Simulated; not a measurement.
# ThAs: the effect of functional

The system is ThAs.

```xyz
2
Lattice="0.0000 2.9860 2.9860 2.9860 0.0000 2.9860 2.9860 2.9860 0.0000" Properties=species:S:1:pos:R:3 pbc="T T T"
Th    0.0000    0.0000    0.0000
As    2.9860    2.9860    2.9860
```

Alike in all runs:

| Item | Value |
| --- | --- |
| Program | unnamed code |
| Task | band structure |
| Potentials or basis | built-in PAW |
| k mesh | 8 × 8 × 8 |
| Occupations | fermi-dirac, width 0.05 eV |
| Spin | no spin polarisation |

```csv
functional,cutoff,pressure (GPa)
LDA,420 eV (not typed: the program's choice for these potentials),?
PBE,420 eV (not typed: the program's choice for these potentials),2.1
PBEsol,420 eV (not typed: the program's choice for these potentials),-1.4
RPBE,420 eV (not typed: the program's choice for these potentials),3.8
revPBE,420 eV (not typed: the program's choice for these potentials),3.3
BLYP,420 eV (not typed: the program's choice for these potentials),7.1
r2SCAN,500 eV (not typed: the program's choice for these potentials),2.2
```

Q: What does the run with functional LDA give?

A: Pressure -3.2 GPa.

Caveats: the PAW data sets come from PBE, with cores solved anew for the run's functional, which leaves a small shift of forces and pressure (some runs); the magnetic or orbital state may not be the lowest (some runs).

Wall time of the runs with 2 atoms in the input: PBE band structure, 3.1 s; BLYP band structure, 3.2 s; PBEsol band structure, 3.4 s; RPBE band structure, 3.8 s; revPBE band structure, 4.4 s; LDA band structure, 4.7 s; r2SCAN band structure, 6.2 s. They ran on 2 threads of AMD EPYC 7R43 (Zen 3). This isn't a like-for-like benchmark. The hosts were shared with other jobs. The program was a development build.
